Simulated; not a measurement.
**GaSe: equation of state with LDA**

Crystal: GaSe.

```
Se Ga
1.0
     1.88709    1.08951    8.70470
    -1.88709    1.08951    8.70470
     0.00000   -2.17902    8.70470
Se Ga
2 2
Direct
  0.57597 0.57597 0.57597
  0.75767 0.75767 0.75767
  0.95354 0.95354 0.95354
  0.04681 0.04681 0.04681
```

Measurements of this composition are mostly on another form, of space group No. 187.

| Quantity | Value |
| --- | --- |
| Program | unnamed code |
| Task | equation of state |
| Functional | LDA |
| Potentials or basis | all-electron LAPW, scalar-relativistic |
| Basis error allowed | 0.002 eV/atom |
| k mesh | 8 × 8 × 8 |
| Occupations | fermi-dirac, width 0.05 eV |
| Spin | no spin polarisation |

- Equilibrium volume: 25.73 Å³/atom
- Bulk modulus at fixed shape and positions: 58 GPa
- Pressure derivative of the bulk modulus: 4.6

Energy against volume, from the lowest point:
| volume (Å³/atom) | energy (meV/atom) |
| --- | --- |
| 25.235 | 1.79 |
| 25.772 | 0.00 |
| 26.308 | 2.25 |
| 26.845 | 8.10 |
| 27.382 | 17.15 |
| 27.919 | 29.05 |
| 28.456 | 43.48 |

All runs of the series together: 13 min on 2 threads of Arm Neoverse V1 (shared host).

Caveat: the cell was scaled at fixed shape and fractional positions, which overstates the stiffness of a crystal with free parameters, most of all of layers and chains.
